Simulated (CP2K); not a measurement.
CuO in CP2K: the effect of pseudo set

The system is CuO.

```xyz
6
Lattice="4.1609 0.0000 0.0000 0.0000 4.1609 0.0000 0.0000 0.0000 3.8876" Properties=species:S:1:pos:R:3 pbc="T T T"
Cu    2.0805    0.0000    1.9438
Cu    0.0000    2.0805    1.9438
Cu    0.0000    0.0000    0.0000
O     0.0000    0.0000    1.9438
O     2.0805    0.0000    0.0000
O     0.0000    2.0805    0.0000
```

Measurements of this composition are mostly on another form, of space group No. 15.

Alike in all runs:

- Program: CP2K 2026.2
- Task: band structure
- Functional: PBE
- Density cutoff: 8163 eV
- k mesh: 7 × 7 × 7
- Occupations: fermi-dirac, width 0.05 eV
- Spin: no spin polarisation

```tsv
pseudo set	pressure (GPa)
PBE	4.6
PADE	2.7
BLYP	3.1
SCAN	5.1
PBE0	?
```

Question: What does the run with pseudo set PBE0 give?

Answer: Pressure 5.9 GPa.

Caveats: the basis of atomic orbitals isn't converged, which shifts pressures, moduli and gaps; an odd number of electrons without spin polarisation forces a metal; a magnetic or distorted state may lie lower; the run has no spin polarisation; the potentials were made for another functional, which shifts forces and pressure (some runs).

Run times: 5 timed runs behind this (PBE band structure; inputs of 6 atoms) took 62 to 74 s of wall time each (median 69 s), on 2 MPI ranks of Arm Neoverse V2. Launch command: `OMP_NUM_THREADS=1 mpirun -n 2 cp2k.psmp -i cuo_bands.inp -o cuo_bands.out`. The hosts were shared with other jobs.
